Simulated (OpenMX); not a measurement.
A run of OpenMX 3.8.5:

File Cu3N.dat:

```
System.CurrrentDirectory             ./
System.Name                          Cu3N
DATA.PATH                            ./DFT_DATA13
level.of.stdout                      1
level.of.fileout                     1
Species.Number                       2
<Definition.of.Atomic.Species
  Cu  Cu6.0H-s3p2d2          Cu_CA13H
  N   N6.0-s2p2d1            N_CA13
Definition.of.Atomic.Species>

Atoms.Number                         4
Atoms.SpeciesAndCoordinates.Unit     FRAC
<Atoms.SpeciesAndCoordinates
    1  Cu    0.0000000000    0.0000000000    0.5000000000   9.500  9.500
    2  Cu    0.0000000000    0.5000000000    0.0000000000   9.500  9.500
    3  Cu    0.5000000000    0.0000000000    0.0000000000   9.500  9.500
    4  N     0.0000000000    0.0000000000    0.0000000000   2.500  2.500
Atoms.SpeciesAndCoordinates>

Atoms.UnitVectors.Unit               Ang
<Atoms.UnitVectors
     3.8070000000    0.0000000000    0.0000000000
     0.0000000000    3.8070000000    0.0000000000
     0.0000000000    0.0000000000    3.8070000000
Atoms.UnitVectors>

scf.XcType                           LDA
scf.SpinPolarization                 off
scf.ElectronicTemperature            580.226
scf.energycutoff                     500.0
scf.maxIter                          100
scf.EigenvalueSolver                 band
scf.Kgrid                            7 7 7
scf.Mixing.Type                      rmm-diisk
scf.Init.Mixing.Weight               0.05
scf.Min.Mixing.Weight                0.001
scf.Max.Mixing.Weight                0.3
scf.Mixing.History                   25
scf.Mixing.StartPulay                8
scf.criterion                        1.0e-8
scf.stress.tensor                    on
MD.Type                              nomd
Band.dispersion                      on
Band.Nkpath                          6
<Band.kpath
    8   0.000000  0.000000  0.000000    0.000000  0.500000  0.000000  G X
    8   0.000000  0.500000  0.000000    0.500000  0.500000  0.000000  X M
   11   0.500000  0.500000  0.000000    0.000000  0.000000  0.000000  M G
   14   0.000000  0.000000  0.000000    0.500000  0.500000  0.500000  G R
   11   0.500000  0.500000  0.500000    0.000000  0.500000  0.000000  R X
    8   0.500000  0.500000  0.000000    0.500000  0.500000  0.500000  M R
Band.kpath>
```

Potentials or basis: OpenMX 2013 LDA set, Cu6.0H-s3p2d2, N6.0-s2p2d1, grid cutoff 500 Ry.

Run with:

```console
$ openmx Cu3N.dat -nt 1 > Cu3N.std
```

Hardware: 1 thread of Intel(R) Xeon(R) Platinum 8259CL CPU @ 2.50GHz (Skylake/Cascade Lake), with other jobs on the host.

Question: Estimate the wall time of this run.

Answer: Wall time 6.9 min on 1 thread of Intel(R) Xeon(R) Platinum 8259CL CPU @ 2.50GHz (Skylake/Cascade Lake), with other jobs on the host, peak memory 0.87 GiB. Counts: k points 172, basis 70, scf iterations 18.
